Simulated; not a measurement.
**Stress against strain in Fe**

```
CELL_PARAMETERS angstrom
2.43416 0.00000 0.00000
-1.21708 2.10804 0.00000
0.00000 0.00000 3.84193
ATOMIC_POSITIONS crystal
Fe 0.33333 0.66667 0.25000
Fe 0.66667 0.33333 0.75000
```

Atom numbers follow the list: Fe1, Fe2.

Conventional cell: a = 2.434 Å, b = 2.434 Å, c = 3.842 Å, α = 90.00°, β = 90.00°, γ = 120.00°. Fe (atom 1) is surrounded by 12 Fe at 2.38 to 2.43 Å.

Structure from Materials Project entry mp-136 (possibly hypothetical), not relaxed further.

Spin polarisation is left out, and whether a magnetic state lies lower isn't shown here.

Theory: DFT, PBE, all-electron LAPW, scalar-relativistic.

Sampling and basis: a Γ-centred 17×17×10 k mesh, Fermi–Dirac smearing of 0.08 eV, basis error target 0.25 meV/atom, no spin polarisation.

The strain is applied along the Cartesian axes of the cell as listed (the other components stay zero). Fractional coordinates are held (clamped ions).

σ is the change of stress from the unstrained cell, whose pressure is 10.81 GPa (positive in compression); in σ tension is positive, so slopes are stress–strain coefficients at that pressure. In a metal the k mesh adds noise.

Only quantities that a quadratic follows smoothly over the whole series are listed; rougher ones are left out.

```csv
εzz,σzz (GPa),σxx (GPa)
-0.0300,-22.94,-6.04
-0.0100,-7.14,-1.84
0.0000,0.00,0.00
0.0100,6.65,1.70
0.0200,12.84,3.26
0.0300,18.61,4.70
```

**Question.** Fit the series and read off the stiffness at zero strain.

**Answer.** Least-squares fits y = p0 + p1 x + p2 x² to the rows give σzz (GPa): p1 = 692, p2 = -2400; σxx (GPa): p1 = 179, p2 = -750. So C33 = 692 GPa and C13 = 179 GPa, for these axes.

**Question.** One run, at εzz = -0.0200, is withheld. Predict its row.

**Answer.** The fits give -14.81, -3.87; the run gave -14.79, -3.84.

Time and hardware: 7 timed runs behind this (inputs of 2 atoms) took 36 to 90 s of wall time each (median 50 s), on one thread of Intel Xeon Platinum 8488C (Sapphire Rapids), where recorded. Some hosts were shared, so the times are rough. The program was a development build.
